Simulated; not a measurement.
ZrCl4 on a (100) slab of Si (Fd-3m (No. 227)), 6 planes, outer planes Si (top) and Si (bottom), its top face paired into buckled dimers, its bottom face closed with Cl, 1 a cell of 58.8 Å², relaxed and still whole (its atoms last):

```xyz
33
Lattice="7.6672 0.0000 0.0000 0.0000 7.6672 0.0000 0.0000 0.0000 29.6444" Properties=species:S:1:pos:R:3 pbc="T T T"
Si    3.1168    1.9168    9.9270
Si    3.1168    5.7504    9.9270
Si    0.7168    1.9168    9.9270
Si    0.7168    5.7504    9.9270
Si    3.8336    3.8336   11.2824
Si    3.8336    0.0000   11.2824
Si    0.0000    3.8336   11.2824
Si    0.0000    0.0000   11.2824
Si    5.7498    3.8380   12.5437
Si    5.7466    0.0003   12.5135
Si    1.9251    3.8328   12.7247
Si    1.9178   -0.0036   12.7414
Si    5.7711    5.7667   13.8569
Si    5.8120    1.9068   13.8438
Si    1.9083    5.7384   14.1194
Si    1.9021    1.9236   14.1130
Si   -0.0961    5.7086   15.3453
Si   -0.0828    1.9487   15.3853
Si    3.9127    5.7896   15.3733
Si    3.9341    1.9151   15.3010
Si    7.1080   -0.0255   16.5750
Si    7.1393    3.8377   16.7320
Si    4.7554    0.0420   16.4188
Si    4.9213    3.8427   16.1422
Cl    3.8498    1.9117    7.9979
Cl    3.8592    5.7511    8.0019
Cl   -0.0215    1.9196    8.0005
Cl   -0.0149    5.7526    7.9973
Zr    6.8951   -0.5757   19.2705
Cl    5.6787   -2.4118   20.0940
Cl    9.0654   -1.4458   19.2429
Cl    7.0554    1.3564   20.5580
Cl    4.3077    0.2831   18.5337
```

All numbers below come from an electronic-structure code, DFT PBE+D3(BJ), scalar-relativistic, plane waves, PAW. Plane waves to 420 eV, a k mesh through Γ of 2×2×1 on the computed 33-atom cell and Gaussian smearing (0.05 eV); no spin polarisation. A dipole correction removes the field between periodic images along c.

It binds with 1.57 eV a molecule against the clean slab and the free molecule (no zero-point or thermal terms); its shortest contact is Cl–Si 2.17 Å. Take first-order desorption with no barrier to adsorption, no reaction on the face and an assumed prefactor of 10^13 s⁻¹.

Question: How long does a molecule stay at 300 K?

Answer: τ = ν⁻¹·exp(E/k_BT) with k_BT = 0.0259 eV: E/k_BT = 60.7, so τ ≈ 2×10^13 s. It doesn't desorb at this temperature.

Question: Where does its peak lie in a desorption experiment heated at 2 K/s?

Answer: The peak obeys E/(k_B·T_p²) = (ν/β)·exp(−E/k_BT_p). Solving gives T_p ≈ 567 K (E/k_BT_p = 32.1). An error of 0.1 eV in E moves it by about 36 K, and larger molecules have larger prefactors, which lowers it.

Question: Is this physisorption or chemisorption?

Answer: The tightest contact, Zr–Si 2.76 Å, is 0.96 times the sum of covalent radii, and deformation and lateral interaction add up to +1.99 eV. This is chemisorption.

The molecule may also break up before it leaves, which wasn't tried.

An atom lies near a switch of its D3 coefficient C6 between reference coordination numbers, so the dispersion energy changes steeply there and can make or shift the minimum.

Wall times, where recorded: PBE+D3(BJ) cell relaxation (2 atoms), 4.2 s on 2 threads; PBE+D3(BJ) single point (3 runs, 5 to 33 atoms), 2.6 to 12 s each on 4 threads; PBE+D3(BJ) relaxation (4 runs, 5 to 33 atoms), 20 s to 8.4 min each on 4 threads. They ran on AMD EPYC 7R43 (Zen 3) or Intel Xeon 6975P-C (Granite Rapids). Launch command of the longest: `dft run input.yaml --threads 4 --pin off --max-ram 10240MiB --backend cpu --events-out ev --progress --plain --runs-dir out`. Each time covers all that its run computed. The hosts were shared, so the times are rough. The program was a development build.
